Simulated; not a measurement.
# TlF (Fmmm): band structure with PBE

Aim: the band structure of TlF with PBE.

Everything below comes from runs of the program. Logs are shortened: lines on timing, memory, paths and dates and some standing lists are left out, and cuts for length are marked.

## 1. The crystal as given

The structure is orthorhombic, space group Fmmm (No. 69). The conventional cell has a = 5.180 Å, b = 5.495 Å, c = 6.080 Å, α = 90.00°, β = 90.00°, γ = 90.00°. Tl (site symmetry mmm) is surrounded by 4 F at 2.59 to 2.75 Å. F (site symmetry mmm) is surrounded by 4 Tl at 2.59 to 2.75 Å.

## 2. Band structure, PBE

Contents of input.yaml:

```yaml
crystal:
  lattice:
    - [0.0, 2.7475, 3.04]
    - [2.59, 0.0, 3.04]
    - [2.59, 2.7475, 0.0]
  atoms:
    - { symbol: Tl, position: [0.0, 0.0, 0.0] }
    - { symbol: F, position: [0.5, 0.5, 0.5] }
hamiltonian:
  xc: pbe
  pseudopotentials: { kind: paw }
kpoints:
  mp_grid: { grid: [8, 8, 8] }
  band_path:
    path:
      - [[0.0, 0.0, 0.0], [0.5, 0.0, 0.5], [0.5, 0.2093056757, 0.7093056757], [0.1728759861, 0.5, 0.6728759861], [0.0, 0.5, 0.5], [0.0, 0.0, 0.0], [0.5, 0.5, 0.0], [0.8271240139, 0.5, 0.3271240139], [0.7883557688, 0.2883557688, 0.5], [0.5, 0.2093056757, 0.7093056757]]
      - [[0.5, 0.7906943243, 0.2906943243], [0.5, 0.5, 0.0]]
      - [[0.0, 0.5, 0.5], [0.2116442312, 0.7116442312, 0.5]]
      - [[0.7883557688, 0.2883557688, 0.5], [0.5, 0.0, 0.5]]
      - [[0.5, 0.5, 0.5], [0.0, 0.0, 0.0]]
    npoints: 14
scf:
  occupations: { method: fermi_dirac, width: 0.05 }
  n_extra_bands: 6
output:
  forces: true
  stress: true
  eigenvalues: true
  fatbands: false
  write_density: true
  write_potential: true
  elf: true
  volumetric_format: npy
```

Potentials or basis: built-in PAW.

On the command line:

```
$ dft run input.yaml --threads 2 --pin off --max-ram 5632MiB --backend cpu --events-out ev --progress --plain --runs-dir out
```

What it wrote:

```text
Warning: RAYON_NUM_THREADS=2 ignored (pool sized by the plan → 2); use --threads N
scf.n_extra_bands = 6 over 10 filled bands (N_el = 20.0): the run solves 16 bands
Engine: dft, x86_64-unknown-linux-gnu
Pseudopotentials: kind: paw
Pseudopotential: Tl, paw, valence charge 13, recommended cutoff 420 eV (normal), Tl.paw
Pseudopotential: F, paw, valence charge 7, recommended cutoff 420 eV (normal), F.paw
Functional definition: PBE
  parameter kappa = 0.804
  parameter beta = 0.06672455060314922
  exchange = pbe_x(kappa = kappa, mu = beta*pi^2/3)
  correlation = pbe_c(beta = beta)
Crystal: 2 atoms, lattice volume = 43.265 Å³
Basis set: ecut = 420 eV, 831 PW (Γ), exchange–correlation on 60×54×54 points (8 copies of the dense FFT grid, shifted against one another)
Bands: 16, of which v1, the nominal top of the filled ones, is band 10 counted from 1 (9 counted from 0)
Symmetry: 8 space group operations
Space group: Fmmm (ITA 69), of the structure as read, at distance tolerance 3.5e-5 Å
k-points: 95 of 512
Non-local potential: Tl, projectors of the file, l = 0: 2, l = 1: 2, l = 2: 2, l = 3: 1
Non-local potential: F, projectors of the file, l = 0: 2, l = 1: 2, l = 2: 1
PAW form: soft (Blöchl's): semilocal exchange-correlation on the pseudo side does not see the compensation charge
PAW one-centre angular grid: Tl, 590 points (default); XC on 64 Gauss nodes
PAW one-centre angular grid: F, 110 points (default); XC on 64 Gauss nodes
Initial density: superposition of atomic densities (neutral atoms: chi_scale 0, normalization atom), corrected by the library's trained network
Initial wavefunctions: pseudopotential atomic-orbital guess
Functional: x = pbe(κ = 0.804, μ = 0.2195149727645171), c = pbe(β = 0.06672455060314922)
SCF iter   1: F=—  HF=-12253.038049 eV  |F-HF|=—  |Δ(HF+E_count)|=         —  Δρ=1.70e-3  dr2=2.49e-4  ethr=1.77e-3  ⟨swp⟩=6.0  Hψ=8386  notcnv=0  defer=2
preconditioner: auto → none  [insulator: Δε(μ)=1.930 eV  Ē_g=17.895 eV  σ=0.050 eV  W_gap=1.00  n_scr=12 (ndim 8)  ℏωp=25.2 eV  f_vac=0.039  D(μ)=0.00/eV (n_scr^D=0)  ε∞_Penn≈3.0]
SCF iter   2: F=—  HF=-12253.037307 eV  |F-HF|=—  |Δ(HF+E_count)|=   7.41e-4  Δρ=8.43e-4  dr2=6.86e-5  ethr=1.24e-6  ⟨swp⟩=2.0  Hψ=3038  notcnv=0  defer=24
SCF iter   3: F=—  HF=-12253.037385 eV  |F-HF|=—  |Δ(HF+E_count)|=   7.80e-5  Δρ=6.61e-4  dr2=1.29e-4  ethr=3.43e-7  ⟨swp⟩=2.0  Hψ=2303  notcnv=0  defer=24
SCF iter   4: F=—  HF=-12253.037356 eV  |F-HF|=—  |Δ(HF+E_count)|=   2.98e-5  Δρ=4.22e-5  dr2=9.06e-7  ethr=3.43e-7  ⟨swp⟩=2.0  Hψ=2303  notcnv=0  defer=24
SCF iter   5: F=—  HF=-12253.037356 eV  |F-HF|=—  |Δ(HF+E_count)|=   4.47e-8  Δρ=2.31e-5  dr2=1.62e-7  ethr=4.53e-9  ⟨swp⟩=2.0  Hψ=2211  notcnv=0  defer=24
SCF iter   6: F=-12253.037356 eV  HF=-12253.037356 eV  |F-HF|=2.27e-9  |Δ(HF+E_count)|=   5.17e-8  Δρ=1.01e-5  dr2=3.61e-8  ethr=5.00e-10  ⟨swp⟩=10.3  Hψ=8471  notcnv=0
SCF 1 converged in 6 iterations: F = -12253.037356 eV  dr2 = 3.61e-8
NSCF: frozen V_eff on 187 k-points
SCF converged after 6 iterations
Free energy (F): -12253.037356 eV
Harris-Foulkes:  -12253.037356 eV  (|F-HF|=2.27e-9)
Internal energy: -12253.037356 eV  (E = F + TS)
E sigma→0 (E₀):  -12253.037356 eV
Fermi energy:    6.667325 eV
--- Per-component energies (eV) ---
  E_band       = -47.346751
  E_kinetic    = 538.502585
  E_local      = -1544.507274  (includes V_loc(G=0)·N_el)
  E_nonlocal   = 391.513689
  E_hartree    = 573.619721
  E_xc         = -311.542684
  E_vxc        = -245.237523  (∫ρ·V_xc dr)
  E_paw        = -10362.144240  (= ΣΔE_a)
  E_vpaw       = -334.853569  (= ΣTr[D̂ρ^β])
  E_aug_tail   = 0.002081  (compensation charges beyond the density's cutoff)
  E_ewald      = -1538.481234
  E_smearing   = -0.000000  (= −TS)
  E_closure    = -0.000000  (closes the sum)
  Σ components = -12253.037356   (vs F -12253.037356, Δ=0.00e0)
--- Forces (eV/Å), atoms counted from 1 ---
  atom   1  Tl     0.00000000     0.00000000     0.00000000
  atom   2  F      0.00000000    -0.00000000     0.00000000
  max |Σ_I F_I| component: 4.26e-29 eV/Å
--- Stress (GPa, compression-positive) ---
        7.792214      -0.000000       0.000000
       -0.000000       3.516723       0.000000
        0.000000       0.000000       0.113855
  P = ⅓ Tr σ = 3.8076 GPa (38.076 kbar)
--- Band table (eV; the first three rows and the last of 95) ---
  k-point 0: bands = ["-15.6011", "-3.9482", "-3.8953", "-3.8939", "-3.8829", "-3.7014", "0.7123", "2.6988", "2.9122", "3.0920", "14.3466", "15.6295", "16.4659", "17.9671", "18.6684", "18.7835"]
  k-point 1: bands = ["-15.5893", "-3.9378", "-3.9056", "-3.8854", "-3.8729", "-3.7304", "0.5943", "2.8572", "3.0310", "3.2269", "13.2232", "14.5954", "15.7347", "17.2426", "19.3377", "19.3890"]
  k-point 2: bands = ["-15.5610", "-3.9576", "-3.9325", "-3.8700", "-3.8141", "-3.7872", "0.4338", "3.0444", "3.0956", "3.9581", "10.8774", "13.3773", "14.8431", "16.8159", "19.9189", "20.2957"]
  k-point 94: bands = ["-15.5516", "-4.0161", "-3.8380", "-3.7749", "-3.7203", "-3.6584", "1.9824", "2.4623", "2.7259", "2.7868", "8.7875", "13.3541", "13.7529", "15.3188", "19.3929", "25.1463"]
```

It took 3.1 s on 2 threads of Intel Xeon Platinum 8259CL at 2.50GHz (Skylake/Cascade Lake), shared host; peak memory 0.45 GiB.

What came out:

| Property | Result |
| --- | --- |
| Free energy | -12253.0374 eV |
| Pressure | 3.8 GPa |
| Band gap on the k mesh | 1.93 eV, direct |
| Band gap along the path | 1.93 eV, direct |

Levels at the corners of the path, in eV from the valence-band top:
| point | band 6 | band 7 | band 8 | band 9 | band 10 | band 11 | band 12 | band 13 | band 14 | band 15 |
| --- | --- | --- | --- | --- | --- | --- | --- | --- | --- | --- |
| Γ | -9.40 | -4.99 | -3.00 | -2.79 | -2.61 | 8.65 | 9.93 | 10.77 | 12.27 | 12.97 |
| Y | -9.32 | -3.87 | -3.47 | -2.82 | -2.49 | 3.97 | 6.52 | 7.38 | 8.86 | 13.00 |
| C | -9.49 | -4.37 | -3.45 | -3.06 | -0.59 | 4.25 | 4.56 | 5.92 | 13.10 | 15.32 |
| D | -9.42 | -3.95 | -3.73 | -3.10 | -1.15 | 4.50 | 4.98 | 5.75 | 11.15 | 14.48 |
| X | -9.33 | -3.96 | -3.34 | -2.94 | -2.31 | 4.57 | 6.14 | 6.61 | 8.31 | 12.96 |
| Γ | -9.40 | -4.99 | -3.00 | -2.79 | -2.61 | 8.65 | 9.93 | 10.77 | 12.27 | 12.97 |
| Z | -9.36 | -3.72 | -3.24 | -2.97 | -2.91 | 3.09 | 7.66 | 8.05 | 9.62 | 13.69 |
| D1 | -9.42 | -3.95 | -3.73 | -3.10 | -1.15 | 4.50 | 4.98 | 5.75 | 11.15 | 14.48 |
| H | -9.33 | -3.76 | -3.53 | -3.44 | -1.48 | 4.96 | 5.12 | 5.42 | 11.35 | 13.56 |
| C | -9.49 | -4.37 | -3.45 | -3.06 | -0.59 | 4.25 | 4.56 | 5.92 | 13.10 | 15.32 |
| C1 | -9.49 | -4.37 | -3.45 | -3.06 | -0.59 | 4.25 | 4.56 | 5.92 | 13.10 | 15.32 |
| Z | -9.36 | -3.72 | -3.24 | -2.97 | -2.91 | 3.09 | 7.66 | 8.05 | 9.62 | 13.69 |
| X | -9.33 | -3.96 | -3.34 | -2.94 | -2.31 | 4.57 | 6.14 | 6.61 | 8.31 | 12.96 |
| H1 | -9.33 | -3.76 | -3.53 | -3.44 | -1.48 | 4.96 | 5.12 | 5.42 | 11.35 | 13.56 |
| H | -9.33 | -3.76 | -3.53 | -3.44 | -1.48 | 4.96 | 5.12 | 5.42 | 11.35 | 13.56 |
| Y | -9.32 | -3.87 | -3.47 | -2.82 | -2.49 | 3.97 | 6.52 | 7.38 | 8.86 | 13.00 |
| L | -9.41 | -5.32 | -2.55 | -2.42 | 0.00 | 1.93 | 6.55 | 8.18 | 11.06 | 14.83 |
| Γ | -9.40 | -4.99 | -3.00 | -2.79 | -2.61 | 8.65 | 9.93 | 10.77 | 12.27 | 12.97 |

Caveat: the pressure holds a Pulay correction of +0.3 GPa for the finite cutoff; spin-orbit coupling is left out, which as a rule narrows the gap of such compounds by several tenths of an eV.
